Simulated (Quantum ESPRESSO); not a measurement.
VO:

```xyz
2
Lattice="1.5479 0.8937 2.5183 -1.5479 0.8937 2.5183 0.0000 -1.7874 2.5183" Properties=species:S:1:pos:R:3 pbc="T T T"
V     0.0000    0.0000    0.0000
O     0.0000    0.0000    3.7775
```

The cell comes from a database or a generator and needn't be the stable form of this composition.

```yaml
Program: Quantum ESPRESSO 7.5
Task: single point
Functional: PBE
Potentials_or_basis: SSSP 1.3 efficiency PBE
Cutoff: 748 eV
Density_cutoff: 5987 eV
k_mesh: 10 × 10 × 10
Occupations: fermi-dirac, width 0.05 eV
Spin: collinear spin, ferromagnetic start
Starting_moments: "[2.0, 0.0] μB"
```

On this cell: pressure -10.1 GPa; largest force under 0.003 eV/Å; net moment 2.31 μB per cell; site moments V +1.79; O +0.07 μB; band gap on the k mesh none (metal or under the smearing width).

The same run follows on a disturbed copy (atoms moved at random, drawn with an rms of 0.05 Å):

```
V O
1.0
     1.54790    0.89368    2.51833
    -1.54790    0.89368    2.51833
     0.00000   -1.78736    2.51833
V O
1 1
Direct
  0.00729 0.99249 0.99155
  0.50977 0.47671 0.51921
```

**Question.** What changes?

**Answer.** The energy (extrapolated to zero smearing) moves by +3.2 meV/atom; pressure -9.6 GPa; largest force 0.178 eV/Å; net moment 2.31 μB per cell; site moments V +1.75; O +0.07 μB; band gap on the k mesh none (metal or under the smearing width).

Forces in eV/Å, atoms in the order of the input:
```
V    0.073 -0.137  0.088
O   -0.073  0.137 -0.088
```

Stress tensor (GPa, compression positive):
```
-9.55 -0.38  0.51
-0.38 -9.86 -0.29
 0.51 -0.29 -9.51
```

Caveats: semilocal functionals often make such compounds metallic where correlation or magnetic order opens a gap, which also shifts bond lengths.

Of two timed runs behind this (PBE single point; inputs of 2 atoms), the shorter needed 42 s of wall time and the longer 3.1 min, on one thread of AMD EPYC 9R45 (Zen 5). Launch command: `OMP_NUM_THREADS=1 pw.x -in pw.in > pw.out`. The hosts were shared with other jobs, which can slow a run.
